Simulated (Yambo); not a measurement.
# BiSe (Fm-3m) in Yambo: notebook

The runs below take BiSe through G0W0 quasiparticle levels, with PBEsol.

Program: Yambo 5.3.0. These are calculated values, not measurements. Logs are shortened: lines on timing, memory, paths and dates and some standing lists are left out, and cuts for length are marked.

**1. Starting point**

Symmetry: Fm-3m, No. 225, cubic system. The conventional cell has a = 5.990 Å, b = 5.990 Å, c = 5.990 Å, α = 90.00°, β = 90.00°, γ = 90.00°. Bi (site symmetry m-3m) has 6 Se at 3.00 Å as nearest neighbours. Se (site symmetry m-3m) is surrounded by 6 Bi at 3.00 Å.

Measurements of this composition are mostly on another form, of space group No. 164.

**2. G0W0 quasiparticle levels, PBEsol, non-collinear spin, zero start, spin-orbit coupling**

g0w05.in

```
gw0
dyson
el_el_corr
rim_cut
HF_and_locXC
ppa
em1d
RandQpts= 1000000
RandGvec= 50 RL
EXXRLvcs= 86 Ry
VXCRLvcs= 86 Ry
Chimod= "HARTREE"
% BndsRnXp
 1 | 231 |
%
NGsBlkXp= 5 Ry
% LongDrXp
 1 | 1 | 1 |
%
PPAPntXp= 27.21138 eV
% GbndRnge
 1 | 231 |
%
GDamping= 0.3 eV
GTermKind= "BG"
DysSolver= "n"
ExtendOut
% QPkrange
 1 | 1 | 29 | 36 |
 8 | 8 | 29 | 36 |
%
```

scf.in

```
&CONTROL
  calculation = 'scf'
  prefix = 'pwscf'
  outdir = './tmp'
  pseudo_dir = './pseudo'
/
&SYSTEM
  ibrav = 0
  nat = 2
  ntyp = 2
  ecutwfc = 86
  nbnd = 46
  occupations = 'smearing'
  smearing = 'fd'
  degauss = 0.00367493
  noncolin = .true.
  lspinorb = .true.
  force_symmorphic = .true.
/
&ELECTRONS
  conv_thr = 4d-10
  electron_maxstep = 120
  mixing_beta = 0.5
/
ATOMIC_SPECIES
Bi   208.9804 Bi.upf
Se    78.9710 Se.upf
CELL_PARAMETERS angstrom
   0.0000000000    2.9950000000    2.9950000000
   2.9950000000    0.0000000000    2.9950000000
   2.9950000000    2.9950000000    0.0000000000
ATOMIC_POSITIONS crystal
Bi     0.0000000000    0.0000000000    0.0000000000
Se     0.5000000000    0.5000000000    0.5000000000
K_POINTS automatic
8 8 8 0 0 0
```

nscf.in

```
&CONTROL
  calculation = 'nscf'
  prefix = 'pwscf'
  outdir = './tmp'
  pseudo_dir = './pseudo'
/
&SYSTEM
  ibrav = 0
  nat = 2
  ntyp = 2
  ecutwfc = 86
  nbnd = 231
  occupations = 'smearing'
  smearing = 'fd'
  degauss = 0.00367493
  noncolin = .true.
  lspinorb = .true.
  force_symmorphic = .true.
/
&ELECTRONS
  conv_thr = 1d-08
  diago_full_acc = .true.
  diago_thr_init = 1d-06
/
ATOMIC_SPECIES
Bi   208.9804 Bi.upf
Se    78.9710 Se.upf
CELL_PARAMETERS angstrom
   0.0000000000    2.9950000000    2.9950000000
   2.9950000000    0.0000000000    2.9950000000
   2.9950000000    2.9950000000    0.0000000000
ATOMIC_POSITIONS crystal
Bi     0.0000000000    0.0000000000    0.0000000000
Se     0.5000000000    0.5000000000    0.5000000000
K_POINTS automatic
4 4 4 0 0 0
```

Potentials or basis: PseudoDojo 0.4 FR PBEsol standard.

Launch:

```
$ OMP_NUM_THREADS=1 pw.x -in scf.in > scf.out
$ OMP_NUM_THREADS=1 pw.x -in nscf.in > nscf.out
$ cd tmp/pwscf.save; p2y; mv SAVE ../..; cd ../..
$ OMP_NUM_THREADS=1 yambo
$ mkdir -p g0w05; ln -s $PWD/g0w00/ndb.pp* g0w05/
$ mkdir -p g0w05; ln -s $PWD/g0w00/ndb.RIM g0w05/
$ OMP_NUM_THREADS=1 yambo -F g0w05.in -J g0w05 -C g0w05_out
```

Yambo's report:

```text
[... sections 02.01 to 02.04 as in the set-up run ...]

  [02.05] Energies & Occupations
  ==============================

  [X] === General ===
  [X] Electronic Temperature                        :  0.258693E-1   300.200    [eV K]
  [X] Bosonic    Temperature                        :  0.258606E-1   300.100    [eV K]
  [X] Finite Temperature mode                       : yes
  [X] El. density                                   :  0.57695E+24 [cm-3]
  [X] Fermi Level                                   :  11.16153 [eV]

  [X] === Gaps and Widths ===
  [X] Conduction Band Min                           :  11.16153 [eV]
  [X] Valence Band Max                              :  11.16153 [eV]
  [X] Filled Bands                                  :  30
  [X] Metallic Bands                                :   31   34
  [X] Empty Bands                                   :   35  231

  [X] === Metallic Characters ===
  [X] N of el / N of met el                         :  31.00000   1.16702
  [X] Average metallic occ.                         :  0.145877

  [WARNING] [X] Metallic system

 [03] Transferred momenta grid and indexing
 ==========================================

 IBZ Q-points                                      :   8
 BZ  Q-points                                      :   64

 K/Q-points units:
 rlu = crystal or reduced units; cc = cartesian coordinates; iku = interal k-units

 Q [1]          [rlu]:  0.000000  0.000000  0.000000
 Q [2]          [rlu]:  0.68966E-17  0.68966E-17  0.25000
 Q [3]          [rlu]: -0.13793E-16 -0.13793E-16 -0.50000
 Q [4]          [rlu]: -0.11240E-17  0.25000      0.25000
 Q [5]          [rlu]: -0.42271E-17  0.25000      0.50000
 Q [6]          [rlu]: -0.13793E-16  0.25000     -0.25000
 Q [7]          [rlu]:  0.22481E-17 -0.50000     -0.50000
 Q [8]          [rlu]:  0.250000 -0.500000 -0.250000

 [04] Coloumb potential Random Integration (RIM)
 ===============================================

 Summary of Coulomb integrals for non-metallic bands |Q|[au] RIM/Bare

 Q [1] 0.100000E-4 0.997530 * Q [2] 0.240356 1.067779
 Q [4] 0.277539 1.067204 * Q [6] 0.392500 1.030488
 Q [5] 0.460247 1.022568 * Q [3] 0.480712 1.021209
 Q [7] 0.555078 1.017560 * Q [8] 0.620596 1.014308

 [05] Dipoles
 ============

  [05.01] Setup: observables and procedures
  =========================================

  [WARNING] [x,Vnl] slows the Dipoles computation. To neglect it rename the ns.kb_pp file
  [WF-Oscillators/G space/Transverse up loader] Normalization (few states)  min/max  :  0.49793E-17   1.0000

  [WR./g0w05//ndb.dipoles]--------------------------------------------------------
   Brillouin Zone Q/K grids (IBZ/BZ)                :    8   64    8   64
   RL vectors                                       :   5961 [WF]
   Fragmentation                                    : yes
   Electronic Temperature                           :  300.2000 [K]
   Bosonic    Temperature                           :  300.1000 [K]
   DIP band range                                   :    1  231
   DIP band range limits                            :   34   31
   DIP e/h energy range                             : -1.000000 -1.000000 [eV]
   RL vectors in the sum                            :   5961
   [r,Vnl] included                                 : yes
   Bands ordered                                    : yes
   Direct v evaluation                              : no
   Approach used                                    : G-space v
   Dipoles computed                                 : R V P [G-space]
   Wavefunctions                                    : Perdew, Burke & Ernzerhof SOL(X)+Perdew, Burke & Ernzerhof SOL(C)

 [06] Dynamic Dielectric Matrix (PPA)
 ====================================

 [07] Local Exchange-Correlation + Non-Local Fock
 ================================================

 [VXC] Plane waves :   4957
 [EXS] Plane waves :   4957

 QP @ state[ 1 ] K range:  1  1
 QP @ state[ 1 ] b range:   29   36
 QP @ state[ 2 ] K range:   8   8
 QP @ state[ 2 ] b range:   29   36

 [xc] Functional : Perdew, Burke & Ernzerhof SOL(X)+Perdew, Burke & Ernzerhof SOL(C)
 [xc] LIBXC used to calculate xc functional
  PP Number of Atomic Species                      :  2
[... 34 lines left out ...]
 <30|nlXC|30> = -16.35653 -0.16694E-17 <30|lXC|30> = -13.65151  0.15224E-09
 <31|nlXC|31> = -11.83070  0.12828E-17 <31|lXC|31> = -11.76399 -0.32974E-10
 <32|nlXC|32> = -11.83070  0.31064E-17 <32|lXC|32> = -11.76399  0.15999E-10
 <33|nlXC|33> = -9.505151  0.26211E-17 <33|lXC|33> = -12.86193 -0.95362E-10
 <34|nlXC|34> = -9.505152 -0.15521E-18 <34|lXC|34> = -12.86193  0.21676E-10
 <35|nlXC|35> = -8.043104  0.68320E-18 <35|lXC|35> = -11.75380 -0.62276E-10
 <36|nlXC|36> = -8.043104  0.82652E-18 <36|lXC|36> = -11.75380 -0.76646E-11

  [07.01] Hartree-Fock occupations report
  =======================================

  [Hartree-Fock] === General ===
  [Hartree-Fock] Electronic Temperature             :  0.258693E-1   300.200    [eV K]
  [Hartree-Fock] Bosonic    Temperature             :  0.258606E-1   300.100    [eV K]
  [Hartree-Fock] Finite Temperature mode            : yes
  [Hartree-Fock] El. density                        :  0.57695E+24 [cm-3]
  [Hartree-Fock] Fermi Level                        :  11.16153 [eV]

  [Hartree-Fock] === Gaps and Widths ===
  [Hartree-Fock] Conduction Band Min                :  11.16153 [eV]
  [Hartree-Fock] Valence Band Max                   :  11.16153 [eV]
  [Hartree-Fock] Filled Bands                       :  30
  [Hartree-Fock] Metallic Bands                     :   31   34
  [Hartree-Fock] Empty Bands                        :   35  231

  [Hartree-Fock] === Metallic Characters ===
  [Hartree-Fock] N of el / N of met el              :  31.00000   1.16702
  [Hartree-Fock] Average metallic occ.              :  0.145877

  [WARNING] [Hartree-Fock] Metallic system

 [08] Dyson equation: Newton solver
 ==================================

 [WARNING] Response block size in GW reduced to 89      RL (2927    mHa)

  [08.01] G0W0 (W PPA)
  ====================

  [  GW  ] Bands range     :    1  231
  [GW/PPA] G damping       :  0.300000 [eV]

  QP @ state[ 1 ] K range:  1  1
  QP @ state[ 1 ] b range:   29   36
  QP @ state[ 2 ] K range:   8   8
  QP @ state[ 2 ] b range:   29   36
[... 19 lines left out ...]
   :: Time ordering fails/rest    :  0.496870
   :: Mean rel dev of PP cond     :  0.495651
   Current Q-pt index             :   6
   :: PP condition fails/total    :  0.487060
   :: Time ordering fails/rest    :  0.547871
   :: Mean rel dev of PP cond     :  0.481913
   Current Q-pt index             :   7
   :: PP condition fails/total    :  0.487060
   :: Time ordering fails/rest    :  0.541226
   :: Mean rel dev of PP cond     :  0.484644
   Current Q-pt index             :   8
   :: PP condition fails/total    :  0.490595
   :: Time ordering fails/rest    :  0.500867
   :: Mean rel dev of PP cond     :  0.490333

  [08.02] QP properties and I/O
  =============================

  Legend (energies in eV)
  - B  : Band       - Eo  : bare energy
  - E  : QP energy  - Z   : Renormalization factor
  - So : Sc(Eo)     - S   : Sc(E)
  - dSp: Sc derivative precision

  - lXC: Local XC (Perdew, Burke & Ernzerhof SOL(X)+Perdew, Burke & Ernzerhof SOL(C))
  -nlXC: non-Local XC (Hartree-Fock)

  QP [eV] @ K [1] (iku):  0.000000  0.000000  0.000000
   B=29 Eo= -2.61 E= -3.52 E-Eo= -0.91 Re(Z)=0.78 Im(Z)=  0.03794 nlXC=-16.34417 lXC=-12.93306 So=  2.24794
   B=30 Eo= -2.61 E= -3.52 E-Eo= -0.92 Re(Z)=0.78 Im(Z)=  0.03765 nlXC=-16.34418 lXC=-12.93306 So=  2.24454
   B=31 Eo=  1.37 E=  0.37 E-Eo= -0.99 Re(Z)=0.76 Im(Z)= -0.02037 nlXC=-12.43189 lXC=-13.06985 So= -1.94326
   B=32 Eo=  1.37 E=  0.37 E-Eo= -0.99 Re(Z)=0.76 Im(Z)= -0.02037 nlXC=-12.43189 lXC=-13.06985 So= -1.94326
   B=33 Eo=  3.88 E=  2.82 E-Eo= -1.06 Re(Z)=0.74 Im(Z)= -0.03627 nlXC= -8.31828 lXC=-11.83921 So= -4.94695
   B=34 Eo=  3.88 E=  2.84 E-Eo= -1.04 Re(Z)=0.73 Im(Z)= -0.03855 nlXC= -8.31828 lXC=-11.83921 So= -4.93938
   B=35 Eo=  3.88 E=  2.83 E-Eo= -1.06 Re(Z)=0.74 Im(Z)= -0.03585 nlXC= -8.31828 lXC=-11.83921 So= -4.94288
   B=36 Eo=  3.88 E=  2.84 E-Eo= -1.04 Re(Z)=0.74 Im(Z)= -0.03771 nlXC= -8.31828 lXC=-11.83921 So= -4.93045

  QP [eV] @ K [8] (iku): -0.500000  0.250000  0.000000
   B=29 Eo= -1.75 E= -2.46 E-Eo= -0.71 Re(Z)=0.74 Im(Z)=-0.443968E-2 nlXC= -16.3565 lXC= -13.6515 So=  1.74728
   B=30 Eo= -1.75 E= -2.46 E-Eo= -0.71 Re(Z)=0.74 Im(Z)=-0.443976E-2 nlXC= -16.3565 lXC= -13.6515 So=  1.74729
   B=31 Eo= -0.02 E= -0.97 E-Eo= -0.95 Re(Z)=0.77 Im(Z)=-0.622646E-2 nlXC= -11.8307 lXC= -11.7640 So= -1.16180
   B=32 Eo= -0.02 E= -0.97 E-Eo= -0.95 Re(Z)=0.77 Im(Z)=-0.622645E-2 nlXC= -11.8307 lXC= -11.7640 So= -1.16180
   B=33 Eo=  3.96 E=  3.05 E-Eo= -0.90 Re(Z)=0.75 Im(Z)= -0.02314 nlXC= -9.50515 lXC=-12.86193 So= -4.55519
   B=34 Eo=  3.96 E=  3.05 E-Eo= -0.90 Re(Z)=0.75 Im(Z)= -0.02314 nlXC= -9.50515 lXC=-12.86193 So= -4.55519
   B=35 Eo=  4.21 E=  3.39 E-Eo= -0.82 Re(Z)=0.76 Im(Z)=-0.470047E-2 nlXC= -8.04310 lXC= -11.7538 So= -4.78228
   B=36 Eo=  4.21 E=  3.39 E-Eo= -0.82 Re(Z)=0.76 Im(Z)=-0.470051E-2 nlXC= -8.04310 lXC= -11.7538 So= -4.78229

  [WR./g0w05//ndb.QP]-------------------------------------------------------------
   Lattice constants                                :  5.659730  5.659730  5.659730
   Coulomb cutoff potential                         : none
   Electronic Temperature                           :  300.2000 [K]
   Bosonic    Temperature                           :  300.1000 [K]
   Green`s function   energies                      : Perdew, Burke & Ernzerhof SOL(X)+Perdew, Burke & Ernzerhof SOL(C)
   wavefunctions                                    : Perdew, Burke & Ernzerhof SOL(X)+Perdew, Burke & Ernzerhof SOL(C)
   PPA    diel. fun.  energies                      : Perdew, Burke & Ernzerhof SOL(X)+Perdew, Burke & Ernzerhof SOL(C)
   wavefunctions                                    : Perdew, Burke & Ernzerhof SOL(X)+Perdew, Burke & Ernzerhof SOL(C)
   QP tot states                                    :  16
   GW solver                                        : Newton
   GW approximation                                 : PPA
   PPA imaginary Energy                             :  27.21138 ev
   RIM G`s                                          :   51
   RIM random pts                                   :  1000000
   dS/dw steps                                      :  2
   dS/dw step                                       :  0.100000 ev
   X G`s                                            :   89 used
   X G`s                                            :   89 disk
   X bands                                          :    1  231
   X poles                                          :  100.0000 o/o
   X e/h E range                                    : -1.000000 -1.000000 ev
   X Hxc Kernel                                     : HARTREE
   X BZ energy Double Grid                          : no
   X Optical Averaged directions                    : none
   Sc/G bands                                       :    1  231
   Sc/G damping                                     :  0.300000 ev
   Sc bands terminator                              : yes
   Sc terminator kind                               : BG
   Sc Terminator pole                               :  40.81708
   Sx RL components                                 :   4957

   QP @ state[ 1 ] K range                          :  1  1
   QP @ state[ 1 ] b range                          :   29   36
   QP @ state[ 2 ] K range                          :   8   8
   QP @ state[ 2 ] b range                          :   29   36
   GF energies kind                                 : Perdew, Burke & Ernzerhof SOL(X)+Perdew, Burke & Ernzerhof SOL(C)
   GF WF`s kind                                     : Perdew, Burke & Ernzerhof SOL(X)+Perdew, Burke & Ernzerhof SOL(C)
   Xs energies kind                                 : Perdew, Burke & Ernzerhof SOL(X)+Perdew, Burke & Ernzerhof SOL(C)
   Xs WF`s kind                                     : Perdew, Burke & Ernzerhof SOL(X)+Perdew, Burke & Ernzerhof SOL(C)
```

What came out:

```
Band gap on the k mesh, mean-field level : none (metal or under the smearing width)
```

Quasiparticle terms (eV):
```csv
k point,band,Kohn-Sham level,Vxc,Σx,Σc,Z,result
"(0.000, 0.000, 0.000)",29,-2.61,-12.93,-16.34,2.25,0.78,-3.52
"(0.000, 0.000, 0.000)",30,-2.61,-12.93,-16.34,2.24,0.78,-3.52
"(0.000, 0.000, 0.000)",31,1.37,-13.07,-12.43,-1.94,0.76,0.37
"(0.000, 0.000, 0.000)",32,1.37,-13.07,-12.43,-1.94,0.76,0.37
"(0.000, 0.000, 0.000)",33,3.88,-11.84,-8.32,-4.95,0.74,2.82
"(0.000, 0.000, 0.000)",34,3.88,-11.84,-8.32,-4.94,0.73,2.84
"(0.000, 0.000, 0.000)",35,3.88,-11.84,-8.32,-4.94,0.74,2.83
"(0.000, 0.000, 0.000)",36,3.88,-11.84,-8.32,-4.93,0.74,2.84
"(0.250, -0.500, -0.250)",29,-1.75,-13.65,-16.36,1.75,0.74,-2.46
"(0.250, -0.500, -0.250)",30,-1.75,-13.65,-16.36,1.75,0.74,-2.46
"(0.250, -0.500, -0.250)",31,-0.02,-11.76,-11.83,-1.16,0.77,-0.97
"(0.250, -0.500, -0.250)",32,-0.02,-11.76,-11.83,-1.16,0.77,-0.97
"(0.250, -0.500, -0.250)",33,3.96,-12.86,-9.51,-4.56,0.75,3.05
"(0.250, -0.500, -0.250)",34,3.96,-12.86,-9.51,-4.56,0.75,3.05
"(0.250, -0.500, -0.250)",35,4.21,-11.75,-8.04,-4.78,0.76,3.39
"(0.250, -0.500, -0.250)",36,4.21,-11.75,-8.04,-4.78,0.76,3.39
```

Caveat: the k mesh is coarse (spacing up to 0.45 Å⁻¹), so the values aren't converged; the potentials hold a filled d shell without the s and p states of that shell, which can shift GW gaps by tenths of an eV, either way; the plasmon-pole model is rough for a metal; the optical matrix elements of this version leave out the spin-flip part of the nonlocal potential, a small error; the ground state has no gap, which makes the many-body step unreliable; this version prints the column dSc/dw multiplied by 27.2; the terminator is approximate in this version, by hundredths of an eV.

(Continued in part 2 of 2.)

Timing: the Yambo run behind this (2 atoms in its input) needed 2 min on one thread of AMD EPYC 9R45 (Zen 5). The host was shared with other jobs, which can slow a run. The ground-state run before it isn't counted.
